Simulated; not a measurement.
Pd (Im-3m), DFT, r2SCAN, PAW with the program's default frozen-core files, scalar-relativistic.

Command: `dft run input.yaml --threads 1 --pin off --max-ram 3072MiB --backend cpu --events-out ev --progress --plain --runs-dir out`

```yaml
crystal:
  lattice:
    - [-1.572281, 1.572281, 1.572281]
    - [1.572281, -1.572281, 1.572281]
    - [1.572281, 1.572281, -1.572281]
  atoms:
    - { symbol: Pd, position: [0.0, 0.0, 0.0], spin: 0.37 }
magnetization:
  spin_polarized: true
  initial_magnetization: 0.37
  spin_locking: { lock_magnetization: hard }
kpoints:
  mp_grid: { grid: [13, 13, 13] }
scf:
  occupations: { method: fixed }
  max_iter: 60
  lower_state_search: "off"
hamiltonian:
  xc: r2scan
  pseudopotentials: { kind: paw }
output:
  forces: true
  stress: true
  eigenvalues: true
```

Output:

```
Error: inconsistent input (scf.occupations.method, magnetization.initial_magnetization): a σ = 0 step fill (method: fixed, or a smearing width below the step floor) with lock_magnetization: hard fills the spin channels independently at N_up = (N_el + M)/2 = 9.185 and N_down = (N_el − M)/2 = 8.815 (N_el = 18, M = 0.37) — both must be integers for a σ = 0 step fill; set magnetization.initial_magnetization to an even integer, or use a smearing method with a finite width, such as fermi_dirac
```

**Question.** What is wrong with this input?

**Answer.** Fixed occupations need whole electron counts in each spin channel, which a fractional held moment doesn't give.

Run time: the run behind this lasted 0.11 s of wall time on one thread of Arm Neoverse V1, with a peak memory of 0.076 GiB. The host was shared with other jobs. The program was a development build.
